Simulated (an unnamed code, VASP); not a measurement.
# WS2 in two plane-wave programs, part 2 of 2

Aim: how closely do two programs agree when they are given the same cell, functional and k mesh? The cell is taken from a series of runs on this material, whose earlier steps may have relaxed, scaled, displaced or heated it; both programs get it as it stands.

VASP 6.6.1 and the unnamed code.

So far: unnamed code: single point, PBE; VASP: single point, PBE; Side by side; VASP: single point, LDA; the unnamed code: single point, LDA; Comparison.

### Step 8. The unnamed code: single point, PBEsol

Level of this step: the unnamed code beside VASP: Kohn-Sham DFT, plane waves, PBEsol (unnamed code).

A single point takes one fixed geometry, so differences don't come from the geometry; what else differs is listed under the comparison.

The cell is taken from a series of runs on this material, whose earlier steps may have relaxed, scaled, displaced or heated it; both programs get it as it stands.

input.yaml

```yaml
crystal:
  lattice:
    - [3.1873655038, 0.0, 0.0]
    - [-1.5936827519, 2.7603394975, 0.0]
    - [0.0, 0.0, 18.14]
  atoms:
    - { symbol: W, position: [0.0, 0.0, 0.5] }
    - { symbol: S, position: [0.6666666667, 0.3333333333, 0.413384777] }
    - { symbol: S, position: [0.6666666667, 0.3333333333, 0.586615223] }
kpoints:
  mp_grid: { grid: [10, 10, 1] }
scf:
  occupations: { method: fixed }
hamiltonian:
  xc: pbesol
  pseudopotentials: { kind: paw }
output:
  optics:
    e_range: [0, 20]
    de: 0.05
    sigma: 0.05
    nscf_kmesh: { grid: [18, 18, 1] }
    bands: { spectra_wanted_up_to: 20 }
```

On the command line:

```bash
$ dft run input.yaml --threads 4 --pin off --max-ram 8192MiB --backend cpu --events-out ev --progress --plain --runs-dir out
```

Numbers of over 12 decimals in the logs are rounded to 6 here.

The log of the run:

```text
[...]
Crystal: 3 atoms, lattice volume = 159.600 Å³
Basis set: ecut = 420 eV, 3145 PW (Γ)
Bands: 17, of which v1, the nominal top of the filled ones, is band 13 counted from 1 (12 counted from 0)
Symmetry: 12 space group operations
[...]
k-points: 14 of 100 (time reversal used)
[...]
Fermi energy:    -0.210569 eV
[...]
--- Band table (eV; the first three rows and the last of 14) ---
  k-point 0: bands = [... 9 lower, -2.2514, -1.7726, -1.7726, -0.2106, 2.7020, 2.7020, 2.8709, 2.8709]
  k-point 1: bands = [... 9 lower, -2.7841, -2.0232, -1.5289, -0.3009, 2.4974, 2.5712, 2.7270, 2.9994]
  k-point 2: bands = [... 9 lower, -2.5587, -2.4218, -1.6249, -0.7183, 2.1188, 2.4576, 2.7060, 3.6168]
  k-point 13: bands = [... 9 lower, -3.9696, -3.4717, -2.4124, -0.3267, 1.8241, 3.1768, 3.6773, 5.2076]
[key lines of the parts left out:]
SCF converged after 10 iterations
Free energy (F): -12029.030509 eV
```

It took 31 s on 4 threads of Arm Neoverse V2, shared host; peak memory 1 GiB.

### Step 9. VASP: single point, PBEsol

The same cell, functional and mesh now go to VASP, with its own data sets.

INCAR

```
SYSTEM = WS2
PREC = Accurate
ENCUT = 520
EDIFF = 1E-06
NELM = 120
ISMEAR = 0
SIGMA = 0.01
LREAL = .FALSE.
ALGO = Normal
GGA = PS
NBANDS = 15
LASPH = .TRUE.
LORBIT = 11
LWAVE = .FALSE.
LCHARG = .FALSE.
ISIF = 2
GGA_COMPAT = .FALSE.
EFERMI = MIDGAP
KPAR = 2
```

POSCAR

```
WS2
1.0
    3.1873655038      0.0000000000      0.0000000000
   -1.5936827519      2.7603394975      0.0000000000
    0.0000000000      0.0000000000     18.1400000000
W S
1 2
Direct
    0.0000000000      0.0000000000      0.5000000000
    0.6666666667      0.3333333333      0.4133847770
    0.6666666667      0.3333333333      0.5866152230
```

KPOINTS

```
Automatic mesh
0
Gamma
10 10 1
0 0 0
```

PAW data sets: W and S (PBE family, release 64).

On the command line:

```bash
$ mpirun -np 2 vasp_std
```

The log of the run:

```text
[banner, memory and clock lines left out]
running    2 mpi-ranks, on    1 nodes
[...]
[... a notice as in an earlier step ...]

 LDA part: xc-table for (Slater+PW92), standard interpolation
 POSCAR, INCAR and KPOINTS ok, starting setup
[...]
entering main loop
       N       E                     dE             d eps       ncg     rms          rms(c)
DAV:   1     0.121704364183E+03    0.12170E+03   -0.64568E+03   420   0.910E+02
DAV:   2    -0.133312043854E+02   -0.13504E+03   -0.12566E+03   650   0.186E+02
DAV:   3    -0.264397347336E+02   -0.13109E+02   -0.12965E+02   588   0.654E+01
DAV:   4    -0.266880401747E+02   -0.24831E+00   -0.24789E+00   554   0.109E+01
[...]
DAV:  20    -0.252804172023E+02   -0.13309E-04   -0.10482E-06   411   0.319E-03    0.986E-04
DAV:  21    -0.252804184593E+02   -0.12570E-05   -0.64592E-08   441   0.112E-03    0.384E-04
DAV:  22    -0.252804192003E+02   -0.74095E-06   -0.35379E-08   364   0.553E-04
   1 F= -.25280419E+02 E0= -.25280419E+02  d E =0.000000E+00
```

Hardware: 2 MPI ranks of Intel Xeon at 2.80GHz (Skylake/Cascade Lake), shared host.

Parts of OUTCAR (step 9):

```text
  Total       -1.8919512     -1.8919512     -1.3323800      0.0000000      0.0000000      0.0000000
  in kB      -18.9927946    -18.9927946    -13.3754083      0.0000000      0.0000000      0.0000000
  external PRESSURE =     -17.1203325 kB  Pullay stress =       0.0000000 kB

 POSITION                                       TOTAL-FORCE (eV/Angst)
 -----------------------------------------------------------------------------------
      0.00000      0.00000      9.07000        -0.000000      0.000000      0.000000
      1.59368      0.92011      7.49880         0.000000      0.000000      0.415963
      1.59368      0.92011     10.64120         0.000000     -0.000000     -0.415963
 -----------------------------------------------------------------------------------
    total drift:                               -0.000000      0.000000      0.000000

  FREE ENERGIE OF THE ION-ELECTRON SYSTEM (eV)
  ---------------------------------------------------
  free  energy   TOTEN  =       -25.2804192003 eV

  energy  without entropy=      -25.2804192003  energy(sigma->0) =      -25.28041920

[... 2 parts as in an earlier step ...]

[... 1 further part left out ...]
[key lines of the parts left out:]
E-fermi :  -0.9683
```

### Step 10. Differences

What differs besides the data sets and the points named for the pairs above, as far as they apply: the data sets hold 26 valence electrons in the unnamed code (on its default PAW (the set named soft_2) files) and 18 in VASP; the unnamed code makes its cores anew for this functional, VASP keeps those of its PBE data sets. Total energies have different zeros and are not compared.

Compared:

```
              quantity  unnamed  VASP  difference
gap on the k mesh (eV)   2.035  2.045      -0.011
```

A gap on the mesh is an upper bound, since the band edges may lie between its points; neither run holds spin-orbit coupling, which can move the band edges of a compound of W. Where the cell holds vacuum, a pressure given here is an average over it and none of the material.

### Step 11. Summary of results

```yaml
difference_in_gap_on_the_k_mesh_single_point_pbe: 0.0073 eV
difference_in_gap_on_the_k_mesh_single_point_lda: -0.013 eV
difference_in_gap_on_the_k_mesh_single_point_pbesol: -0.011 eV
```

What this shows: The difference in gap on the k mesh is -0.013 eV (single point, LDA), within the 0.08 eV picked in this series as the mark of a large difference. The data sets hold unlike numbers of valence electrons (26 in the unnamed code and 18 in VASP), so part of the differences may come from the potentials. 2 further pairs of this series are not shown here. How closely two codes agree says nothing of how well the functional describes the real material.

[Lines on the potential files, build, host, timing and source positions are cut from VASP's logs without a mark.]

[Logs are printed without paths, hosts, clocks, repeated set-up lines and the standing remarks that a program may print on its own settings, such as how far it seeks lower states.]

[Hosts, paths, dates, database ids (printed as entryN), source tags and the programs' standing remarks are cut or masked in the printed files.]

[VASP runs that did not converge can be left out without a line of their own.]
